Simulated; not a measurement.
# NbAs (I4_1md): a series of runs

The runs below take NbAs through band structure, with PBEsol, RPBE, B3LYP.

Everything below comes from runs of the program. Logs are shortened: lines on timing, memory, paths and dates and some standing lists are left out, and cuts for length are marked.

## (1) The structure

Symmetry: I4_1md, No. 109, tetragonal system. The conventional cell has a = 3.452 Å, b = 3.452 Å, c = 11.680 Å, α = 90.00°, β = 90.00°, γ = 90.00°. Nb (site symmetry 2mm) has 6 As at 2.60 to 2.63 Å as nearest neighbours. As (site symmetry 2mm) is surrounded by 6 Nb at 2.60 to 2.63 Å.

## (2) Band structure, PBEsol, spin-orbit coupling, no magnetisation

File input.yaml:

```yaml
crystal:
  lattice:
    - [-1.72585, 1.72585, 5.84]
    - [1.72585, -1.72585, 5.84]
    - [1.72585, 1.72585, -5.84]
  atoms:
    - { symbol: Nb, position: [0.5, 0.0, 0.5] }
    - { symbol: Nb, position: [0.75, 0.75, 0.0] }
    - { symbol: As, position: [0.916, 0.416, 0.5] }
    - { symbol: As, position: [0.166, 0.166, 0.0] }
hamiltonian:
  xc: pbesol
  pseudopotentials: { kind: paw_fr }
magnetization:
  noncollinear: true
  spin_orbit: true
kpoints:
  mp_grid: { grid: [8, 8, 8] }
  band_path:
    path:
      - [[0.0, 0.0, 0.0], [-0.5, 0.5, 0.0], [-0.5, 0.5, -0.0436667032], [-0.2718333516, 0.2718333516, -0.2718333516], [0.0, 0.0, 0.0], [0.5, 0.5, -0.5], [0.2718333516, 0.7281666484, -0.7281666484], [0.0, 0.5, -0.5], [-0.25, 0.75, -0.25], [0.0436667032, 0.9563332968, -0.5], [0.5, 0.5, -0.5]]
      - [[-0.5, 0.5, 0.0], [-0.25, 0.75, -0.25]]
    npoints: 14
scf:
  occupations: { method: fermi_dirac, width: 0.05 }
  n_extra_bands: 10
output:
  forces: true
  stress: true
  eigenvalues: true
  fatbands: true
  write_density: true
  write_potential: true
  elf: true
  volumetric_format: npy
```

Potentials or basis: built-in PAW.

Started as:

```
> dft run input.yaml --threads 2 --pin off --max-ram 5632MiB --backend cpu --events-out ev --progress --plain --runs-dir out
```

The program printed:

```text
Warning: RAYON_NUM_THREADS=2 ignored (pool sized by the plan → 2); use --threads N
basis.fft_grid_basis auto: the FFT boxes are laid along the combinations [[1, -1, 0], [0, 1, 0], [1, 0, 1]] of the cell's own vectors, 4.881, 6.330 and 3.452 Å long. The dense box has 36×45×24 points. Along the cell's own vectors, as sized, it would have 45×45×45, 2.34 times as many. Of the 8 symmetry operations that the crystal satisfies within crystal.symmetry.tolerance (time reversal apart; of a slab, those that keep its plane) the dense box along the cell's own vectors carries 8, and the one as laid loses 7 of those. basis.fft_grid_basis: typed keeps the cell's own vectors: state it where this run's energies or levels are differenced outside the engine with another run's, or held beside a run that keeps those vectors. Those combinations have planes normal to reciprocal vector 3, as the cell's own vectors have. Each planar average written beside output.write_density, output.write_potential has a row for each plane of the box: 24. The volumetric files lie along those combinations, not along the cell's own vectors: a cube or XSF file states them, and fields.json those of NumPy files.
scf.n_extra_bands = 10 over 56 filled bands (N_el = 56.0): the run solves 66 bands
Engine: dft, x86_64-unknown-linux-gnu
Pseudopotentials: kind: paw_fr
Pseudopotential: Nb, paw_fr, valence charge 13, recommended cutoff 420 eV (normal), Nb.paw#standard-fr
Pseudopotential: As, paw_fr, valence charge 15, recommended cutoff 420 eV (normal), As.paw#standard-fr
Functional definition: PBEsol
  exchange = pbesol_x
  correlation = pbesol_c
non-collinear run that drives no moment, with spin-orbit: no starting moment large enough to seed its density (crystal.atoms[].spin), no starting occupations that ask for one, no magnetisation constraint and no magnetic field, so the semilocal B_xc is pinned to zero
Crystal: 4 atoms, lattice volume = 69.579 Å³
Basis set: ecut = 420 eV, 1371 PW (Γ), FFT grids on a1−a2, a2, a1+a3, exchange–correlation on 72×90×48 points (8 copies of the dense FFT grid, shifted against one another)
Bands: 66, of which v1, the nominal top of the filled ones, is band 56 counted from 1 (55 counted from 0)
Symmetry: 8 space group operations + 8 with time reversal
Magnetic group: BNS 109.240 (UNI 900), of the structure as read, at distance tolerance 4.1e-5 Å
k-points: 59 of 512 (time reversal used)
Projection manifold: j_resolved (fully-relativistic pseudo-atomic orbitals)
Non-local potential: Nb, projectors of the file, l = 0: 3, l = 1: 4, l = 2: 4, l = 3: 2
Non-local potential: As, projectors of the file, l = 0: 2, l = 1: 4, l = 2: 6, l = 3: 2
PAW form: soft (Blöchl's): semilocal exchange-correlation on the pseudo side does not see the compensation charge
PAW frozen core: Nb, regenerated for the run's functional, and the local potential with it (the file was generated under x = pbe(κ = 0.804, μ = 0.2195149727645171), c = pbe(β = 0.06672455060314922))
PAW frozen core: As, regenerated for the run's functional, and the local potential with it (the file was generated under x = pbe(κ = 0.804, μ = 0.2195149727645171), c = pbe(β = 0.06672455060314922))
PAW one-centre angular grid: Nb, 590 points (default); XC on 64 Gauss nodes
PAW one-centre angular grid: As, 590 points (default); XC on 64 Gauss nodes
Initial density: superposition of atomic densities (chi_scale 0.1, normalization cell, long waves kept (reshape's long-wave potential 0.00 eV rms))
Initial wavefunctions: pseudopotential atomic-orbital guess
Functional: x = pbesol(κ = 0.804, μ = 0.12345679012345678), c = pbesol(β = 0.046)
SCF iter   1: F=—  HF=-18622.800887 eV  |F-HF|=—  |Δ(HF+E_count)|=         —  Δρ=5.25e-2  dr2=2.02e0  dr2_m=0.00e0 (ungated)  ethr=3.10e-3  |M|=0.00e0 ∫|m|=0.00e0 μB  |m|>n=0.0e0 m-floor=0.0e0 τ_xc=0.0e0  β_m=0.30  ⟨swp⟩=6.1  Hψ=16578  notcnv=0
preconditioner: auto → Kerker (q_TF=auto, 2.631 Å⁻¹)  [metal: Δε(μ)=0.022 eV  Ē_g=7.024 eV  σ=0.050 eV  W_gap=0.11  n_scr=24 (ndim 8)  ℏωp=19.9 eV  f_vac=0.000  D(μ)=0.89/eV (n_scr^D=2)]
spin=Noncollinear: Kerker preconditioning applied to the charge; magnetization (m_x, m_y, m_z) channels mix plain (no charge-response kernel on spin).
SCF iter   2: F=—  HF=-18622.486516 eV  |F-HF|=—  |Δ(HF+E_count)|=   3.14e-1  Δρ=3.90e-2  dr2=1.04e0  dr2_m=0.00e0 (ungated)  ethr=3.10e-3  |M|=0.00e0 ∫|m|=0.00e0 μB  |m|>n=0.0e0 m-floor=0.0e0 τ_xc=0.0e0  β_m=0.65  ⟨swp⟩=2.0  Hψ=4891  notcnv=0  defer=143
SCF iter   3: F=—  HF=-18622.163643 eV  |F-HF|=—  |Δ(HF+E_count)|=   3.23e-1  Δρ=6.88e-3  dr2=3.67e-2  dr2_m=0.00e0 (ungated)  ethr=1.86e-3  |M|=0.00e0 ∫|m|=0.00e0 μB  |m|>n=0.0e0 m-floor=0.0e0 τ_xc=0.0e0  β_m=0.82  ⟨swp⟩=3.3  Hψ=7498  notcnv=0  defer=143
SCF iter   4: F=—  HF=-18622.153809 eV  |F-HF|=—  |Δ(HF+E_count)|=   9.83e-3  Δρ=1.89e-3  dr2=2.97e-3  dr2_m=0.00e0 (ungated)  ethr=6.55e-5  |M|=0.00e0 ∫|m|=0.00e0 μB  |m|>n=0.0e0 m-floor=0.0e0 τ_xc=0.0e0  β_m=0.91  ⟨swp⟩=2.5  Hψ=6413  notcnv=0  defer=138
SCF iter   5: F=—  HF=-18622.152893 eV  |F-HF|=—  |Δ(HF+E_count)|=   9.17e-4  Δρ=3.26e-4  dr2=8.36e-5  dr2_m=0.00e0 (ungated)  ethr=5.30e-6  |M|=0.00e0 ∫|m|=0.00e0 μB  |m|>n=0.0e0 m-floor=0.0e0 τ_xc=0.0e0  β_m=0.91  ⟨swp⟩=2.0  Hψ=6922  notcnv=0  defer=138
SCF iter   6: F=—  HF=-18622.152819 eV  |F-HF|=—  |Δ(HF+E_count)|=   7.33e-5  Δρ=1.50e-4  dr2=2.96e-5  dr2_m=0.00e0 (ungated)  ethr=1.49e-7  |M|=0.00e0 ∫|m|=0.00e0 μB  |m|>n=0.0e0 m-floor=0.0e0 τ_xc=0.0e0  β_m=0.78  ⟨swp⟩=2.0  Hψ=6798  notcnv=0  defer=138
SCF iter   7: F=—  HF=-18622.152799 eV  |F-HF|=—  |Δ(HF+E_count)|=   2.04e-5  Δρ=5.17e-5  dr2=1.84e-6  dr2_m=0.00e0 (ungated)  ethr=5.28e-8  |M|=0.00e0 ∫|m|=0.00e0 μB  |m|>n=0.0e0 m-floor=0.0e0 τ_xc=0.0e0  β_m=0.89  ⟨swp⟩=2.0  Hψ=6828  notcnv=0  defer=138
SCF iter   8: F=-18622.152798 eV  HF=-18622.152799 eV  |F-HF|=2.77e-8  |Δ(HF+E_count)|=   5.73e-7  Δρ=8.49e-6  dr2=6.02e-8  dr2_m=0.00e0 (ungated)  ethr=1.79e-10  |M|=0.00e0 ∫|m|=0.00e0 μB  |m|>n=0.0e0 m-floor=0.0e0 τ_xc=0.0e0  ⟨swp⟩=11.6  Hψ=26929  notcnv=0
SCF 1 converged in 8 iterations: F = -18622.152798 eV  dr2 = 6.02e-8
NSCF: frozen V_eff on 156 k-points
SCF converged after 8 iterations
Magnetization: |M| = 0.0000 μB,  M = (+0.0000, +0.0000, +0.0000) μB
Absolute magnetization: 0.0000 μB (∫|m|)
  site 0: m = (+0.0000, +0.0000, +0.0000) μB, |m| = 0.0000 μB  (R = 1.07 Å)
  site 1: m = (+0.0000, +0.0000, +0.0000) μB, |m| = 0.0000 μB  (R = 1.07 Å)
  site 2: m = (+0.0000, +0.0000, +0.0000) μB, |m| = 0.0000 μB  (R = 1.07 Å)
  site 3: m = (+0.0000, +0.0000, +0.0000) μB, |m| = 0.0000 μB  (R = 1.07 Å)
Free energy (F): -18622.152798 eV
Harris-Foulkes:  -18622.152799 eV  (|F-HF|=2.77e-8)
Internal energy: -18622.144189 eV  (E = F + TS)
E sigma→0 (E₀):  -18622.148494 eV
Entropy (-TS):   -0.008610 eV (-2.152 meV/atom)
Fermi energy:    16.173693 eV
--- Per-component energies (eV) ---
  E_band       = -490.693350
  E_kinetic    = 998.310885
  E_local      = -4340.097580  (includes V_loc(G=0)·N_el)
  E_nonlocal   = -1092.390635
  E_hartree    = 2144.197152
  E_xc         = -508.518936
  E_vxc        = -586.568988  (∫ρ·V_xc dr)
  E_paw        = -9625.712197  (= ΣΔE_a)
  E_vpaw       = 241.670628  (= ΣTr[D̂ρ^β])
  E_aug_tail   = 0.000024  (compensation charges beyond the density's cutoff)
  E_ewald      = -6200.251917
  E_core_change = 2.319015  (= ΣΔE_core)
  E_smearing   = -0.008610  (= −TS)
  E_closure    = 0.000000  (closes the sum)
  Σ components = -18622.152798   (vs F -18622.152798, Δ=0.00e0)
--- Forces (eV/Å), atoms counted from 1 ---
  atom   1  Nb     0.00000000    -0.00000000    -0.28800558
  atom   2  Nb    -0.00000000    -0.00000000    -0.28800558
  atom   3  As     0.00000000     0.00000000     0.28801704
  atom   4  As    -0.00000000     0.00000000     0.28801704
  max |Σ_I F_I| component: 2.29e-5 eV/Å
--- Stress (GPa, compression-positive) ---
       -2.690007      -0.000000      -0.000000
       -0.000000      -2.690007       0.000000
       -0.000000      -0.000000      -1.486072
  P = ⅓ Tr σ = -2.2887 GPa (-22.887 kbar)
--- Band table (eV; the first three rows and the last of 59) ---
  k-point 0: bands = ["-38.8294", "-38.8294", "-38.8005", "-38.8005", "-19.7390", "-19.7390", "-19.7388", "-19.7388", "-19.7264", "-19.7264", "-19.7242", "-19.7242", "-19.0195", "-19.0195", "-19.0180", "-19.0180", "-19.0032", "-19.0032", "-19.0020", "-19.0020", "-19.0008", "-19.0008", "-18.9957", "-18.9957", "-16.4067", "-16.4067", "-16.3120", "-16.3120", "-14.3867", "-14.3867", "-14.2509", "-14.2509", "-14.2103", "-14.2103", "-14.1238", "-14.1238", "2.9327", "2.9327", "5.2223", "5.2223", "9.9400", "9.9400", "13.3373", "13.3373", "13.8472", "13.8472", "13.9652", "13.9652", "14.1200", "14.1200", "14.4863", "14.4863", "14.7092", "14.7092", "14.8499", "14.8499", "16.8937", "16.8937", "17.4712", "17.4712", "18.5773", "18.5773", "19.1602", "19.1602", "19.1915", "19.1915"]
  k-point 1: bands = ["-38.8247", "-38.8247", "-38.7982", "-38.7982", "-19.7398", "-19.7393", "-19.7390", "-19.7366", "-19.7274", "-19.7256", "-19.7242", "-19.7241", "-19.0216", "-19.0199", "-19.0179", "-19.0154", "-19.0049", "-19.0044", "-19.0022", "-19.0018", "-19.0005", "-18.9991", "-18.9962", "-18.9941", "-16.4147", "-16.4105", "-16.3309", "-16.3281", "-14.3983", "-14.3734", "-14.2904", "-14.2636", "-14.2433", "-14.2279", "-14.1477", "-14.1253", "3.3045", "3.3076", "5.3047", "5.3396", "10.1799", "10.2262", "12.6240", "12.6551", "13.4131", "13.4142", "13.5494", "13.5873", "13.7251", "13.7254", "14.4208", "14.4296", "15.0035", "15.0549", "15.1754", "15.2149", "16.4239", "16.4837", "16.8223", "16.8698", "18.5967", "18.5991", "18.6500", "18.6517", "19.5670", "19.6013"]
  k-point 2: bands = ["-38.8131", "-38.8131", "-38.7932", "-38.7932", "-19.7398", "-19.7396", "-19.7372", "-19.7366", "-19.7270", "-19.7269", "-19.7243", "-19.7223", "-19.0242", "-19.0209", "-19.0173", "-19.0156", "-19.0061", "-19.0056", "-19.0030", "-19.0022", "-18.9999", "-18.9947", "-18.9940", "-18.9932", "-16.4341", "-16.4185", "-16.3738", "-16.3674", "-14.4197", "-14.3603", "-14.3554", "-14.3183", "-14.3035", "-14.2600", "-14.1842", "-14.1500", "4.1981", "4.2083", "5.4469", "5.4798", "10.9219", "10.9347", "11.3651", "11.3912", "12.1299", "12.1492", "12.9403", "12.9866", "13.0480", "13.0604", "14.2779", "14.3235", "15.3594", "15.4017", "15.5400", "15.6363", "16.2895", "16.3410", "17.1550", "17.2195", "17.8496", "17.8718", "18.9968", "19.0320", "19.6297", "19.7316"]
  k-point 58: bands = ["-38.8150", "-38.8150", "-38.8150", "-38.8150", "-19.7391", "-19.7391", "-19.7391", "-19.7391", "-19.7251", "-19.7251", "-19.7251", "-19.7251", "-19.0199", "-19.0199", "-19.0199", "-19.0199", "-19.0016", "-19.0016", "-19.0016", "-19.0016", "-18.9980", "-18.9980", "-18.9980", "-18.9980", "-16.3579", "-16.3579", "-16.3579", "-16.3579", "-14.2987", "-14.2987", "-14.2987", "-14.2987", "-14.1908", "-14.1908", "-14.1908", "-14.1908", "3.8695", "3.8695", "3.8695", "3.8695", "12.1649", "12.1649", "12.1649", "12.1649", "13.4748", "13.4748", "13.4748", "13.4748", "13.6361", "13.6361", "13.6361", "13.6361", "15.6474", "15.6474", "15.6474", "15.6474", "17.1664", "17.1664", "17.1664", "17.1664", "18.0902", "18.0902", "18.0902", "18.0902", "19.3390", "19.3390"]
```

Wall time 76 s (2 threads of Intel Xeon Platinum 8488C (Sapphire Rapids), shared host); peak memory 1.2 GiB.

What came out:

```yaml
Free_energy: -18622.1528 eV
Pressure: -2.3 GPa
Largest_force: 0.288 eV/Å
Band_gap_on_the_k_mesh: none (metal or under the smearing width)
```

Forces on the atoms (eV/Å):
```
Nb   0.000  0.000 -0.288
Nb   0.000  0.000 -0.288
As   0.000  0.000  0.288
As   0.000  0.000  0.288
```

Levels at the corners of the path, in eV from the Fermi level:
| point | band 53 | band 54 | band 55 | band 56 | band 57 | band 58 | band 59 | band 60 |
| --- | --- | --- | --- | --- | --- | --- | --- | --- |
| Γ | -1.46 | -1.46 | -1.32 | -1.32 | 0.72 | 0.72 | 1.30 | 1.30 |
| X | -0.61 | -0.61 | -0.60 | -0.60 | 2.41 | 2.41 | 2.41 | 2.41 |
| Y | -0.65 | -0.65 | -0.64 | -0.64 | 2.28 | 2.28 | 2.30 | 2.30 |
| S | -1.49 | -1.47 | -0.19 | -0.14 | 0.14 | 0.23 | 1.43 | 1.45 |
| Γ | -1.46 | -1.46 | -1.32 | -1.32 | 0.72 | 0.72 | 1.30 | 1.30 |
| Z | -0.53 | -0.53 | -0.53 | -0.53 | 0.99 | 0.99 | 0.99 | 0.99 |
| S1 | -1.49 | -1.47 | -0.19 | -0.14 | 0.14 | 0.23 | 1.43 | 1.45 |
| N | -1.42 | -1.42 | -0.07 | -0.07 | 0.05 | 0.05 | 1.16 | 1.16 |
| P | -0.60 | -0.60 | -0.59 | -0.56 | 2.42 | 2.42 | 2.42 | 2.43 |
| Y1 | -0.65 | -0.65 | -0.64 | -0.64 | 2.28 | 2.28 | 2.30 | 2.30 |
| Z | -0.53 | -0.53 | -0.53 | -0.53 | 0.99 | 0.99 | 0.99 | 0.99 |
| X | -0.61 | -0.61 | -0.60 | -0.60 | 2.41 | 2.41 | 2.41 | 2.41 |
| P | -0.60 | -0.60 | -0.59 | -0.56 | 2.42 | 2.42 | 2.42 | 2.43 |

Caveat: the PAW data sets come from PBE, with cores solved anew for the run's functional, which leaves a small shift of forces and pressure.

(Part 1 of 2 ends here.)
